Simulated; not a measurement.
Field gradients of AlH3O3 from run to run

Cell of run 1: a Materials Project structure (computed, not necessarily an observed phase), taken as it stands.

```cif
data_AlH3O3
_symmetry_space_group_name_H-M 'P-1'
_symmetry_Int_Tables_number 2
_cell_length_a 5.0629
_cell_length_b 5.1467
_cell_length_c 5.5966
_cell_angle_alpha 64.621
_cell_angle_beta 64.606
_cell_angle_gamma 61.439
loop_
_atom_site_label
_atom_site_type_symbol
_atom_site_symmetry_multiplicity
_atom_site_Wyckoff_symbol
_atom_site_fract_x
_atom_site_fract_y
_atom_site_fract_z
Al Al 2 i 0.3252 0.3331 0.0067
H3 H 2 i 0.4975 0.8462 0.4053
H5 H 2 i 0.1527 0.6253 0.3668
H7 H 2 i 0.8930 0.1361 0.2286
O9 O 2 i 0.5659 0.9362 0.2075
O11 O 2 i 0.3123 0.5543 0.2093
O13 O 2 i 0.9198 0.3138 0.2232
```

One atom of each set is listed.

All runs are DFT with the program (plane waves and PAW, scalar-relativistic unless spin–orbit coupling is named, Γ-centred meshes, Fermi–Dirac smearing where given) in this cell.

Run 1: PBE, gradients read without the response of the cores, atoms as given; 420 eV, 5×5×4 k-points, smearing 0.02 eV.
Run 2: r2SCAN, gradients read without the response of the cores, atoms as given; 500 eV, 5×5×4 k-points, smearing 0.02 eV.
Run 3: PBEsol, gradients read without the response of the cores, atoms as given; 420 eV, 5×5×4 k-points, smearing 0.02 eV; the PAW files are those made for PBE.

Task: What does each run give, and what moves the gradients most?

Result: 

```json
{"run": "1", "O9 V_zz (η)": "12.45 (0.49)", "O11 V_zz (η)": "13.63 (0.55)", "O13 V_zz (η)": "12.09 (0.33)"}
{"run": "2", "O9 V_zz (η)": "12.89 (0.47)", "O11 V_zz (η)": "14.01 (0.53)", "O13 V_zz (η)": "12.59 (0.32)"}
{"run": "3", "O9 V_zz (η)": "11.93 (0.50)", "O11 V_zz (η)": "13.09 (0.55)", "O13 V_zz (η)": "11.58 (0.33)"}
```

V_zz in 10²¹ V/m²; 3 of the 7 sets of like atoms are followed. Against run 1, the gradient tensors on these sites move by at most 0.51 in run 2 (O13), 0.54 in run 3 (O11).

In runs 1, 2, 3 the atoms aren't at the calculated equilibrium (largest force 0.65, 0.72, 0.65 eV/Å). The cell isn't the equilibrium one in run 2 (calculated pressure -6 GPa, with larger principal stresses), and the entry's cell may itself be off.

Time and hardware: 3 timed runs behind this (inputs of 14 atoms) took 4.1 to 9.4 s of wall time each, on one thread of AMD EPYC 9R45 (Zen 5). Launch command: `dft run input.yaml --threads 1 --pin off --max-ram 3072MiB --backend cpu --events-out ev --progress --plain --runs-dir out`. The hosts were shared, so the times are rough. The program was a development build.
